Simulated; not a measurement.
## Two states of FeClO

```
CELL_PARAMETERS angstrom
3.72439 0.00000 0.00000
0.00000 7.59776 0.00000
0.00000 0.00000 3.27747
ATOMIC_POSITIONS crystal
Fe 0.00000 0.09700 0.50000
Fe 0.50000 0.90300 0.00000
Cl 0.00000 0.30500 0.00000
Cl 0.50000 0.69500 0.50000
O 0.00000 0.91700 0.00000
O 0.50000 0.08300 0.50000
```

Single point with PBE. Cutoff 420 eV, PAW datasets, 6×3×6 Γ-centred k mesh, cold filling (width 0.0146 eV).

State A: Fe1 up, Fe2 down (collinear spin). State B: Fe1 up, Fe2 up (collinear spin).

**Question.** Compare the two self-consistent states.

**Answer.** State A is lower by 4.8 meV an atom at zero smearing. So small a gap isn't resolved on this mesh where a state is a metal.

```json
{"state": "A", "free energy (meV/atom)": "0.0", "largest moment in a small sphere (μB)": "2.89", "net moment (μB/cell)": "0.02", "gap on mesh (eV)": "metal", "pressure (GPa)": "8.4", "largest force (eV/Å)": "1.13"}
{"state": "B", "free energy (meV/atom)": "4.8", "largest moment in a small sphere (μB)": "2.96", "net moment (μB/cell)": "7.61", "gap on mesh (eV)": "metal", "pressure (GPa)": "8.8", "largest force (eV/Å)": "1.28"}
```

Origin: a database entry at a rescaled volume. Caveats: semilocal functionals often miss the gap of such magnets; the k mesh is coarse if the cell is a metal.

Of two timed runs behind this (inputs of 6 atoms), the shorter took 78 s of wall time and the longer 6.3 min, on one thread (processor not recorded). The program was a development build.
